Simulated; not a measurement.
GdTlTe₂ (R-3m); U = 4.5 eV on Gd f.

```yaml
crystal:
  lattice:
    - [2.24620, 1.29684, 8.12865]
    - [-2.24620, 1.29684, 8.12865]
    - [0.00000, -2.59369, 8.12865]
  atoms:
    - { symbol: Gd, position: [0.00000, 0.00000, 0.00000] }
    - { symbol: Tl, position: [0.50000, 0.50000, 0.50000] }
    - { symbol: Te, position: [0.73841, 0.73841, 0.73841] }
    - { symbol: Te, position: [0.26159, 0.26159, 0.26159] }
```

The geometry is a structure from the Materials Project, held fixed and not relaxed.

Settings: PBE, 7×7×7 k mesh, Fermi–Dirac smearing of 0.05 eV. LAPW is all-electron LAPW. Site moments are integrated in spheres about the atoms. Start moments (μB): Gd1 -7. DFT+U (Dudarev's form): U = 4.5 eV on Gd f.

The self-consistent cycle went as follows.

```
iteration  Harris–Foulkes energy less the last (meV)  density residual (eV)   M (μB)  ∫|m| (μB)
        1                                   -155.259                1.5e+00  -7.0000     7.2254
        2                                    -19.567                7.5e-01  -7.0000     7.2339
        3                                     19.071                4.7e-02  -7.0000     7.2526
        4                                      0.630                1.5e-02  -7.0000     7.2514
        5                                      0.799                5.5e-04  -7.0000     7.2553
        6                                      0.138                1.0e-04  -7.0000     7.2555
        7                                      0.046                2.0e-05  -7.0000     7.2556
        8                                      0.019                6.8e-06  -7.0000     7.2557
        9                                      0.002                1.4e-06  -7.0000     7.2558
       10                                      0.000                1.7e-07  -7.0000     7.2558
       11                                      0.000                2.1e-08  -7.0000     7.2558
```

Site moments (μB): Gd1 -7.08, Tl2 0.01, Te3 0.04, Te4 0.04. Cell moment -7.00 μB.

Spin–orbit coupling is left out although heavy atoms are present. With open f shells a run can end in a state that isn't the lowest. None of this fixes the real material's magnetic order: only patterns that fit the cell were computed, without spin fluctuations and on one mesh and smearing, with a functional that can overstate moments.

Run time: the run behind this (4 atoms in its input) took 88 s on 2 threads of Intel Xeon Platinum 8259CL (Skylake/Cascade Lake), with a peak memory of 1.3 GiB. Launch command: `dft run input.yaml --threads 2 --pin off --max-ram 6144MiB --backend cpu --events-out ev --progress --plain --runs-dir out`. The host was shared, and the program was a development build.
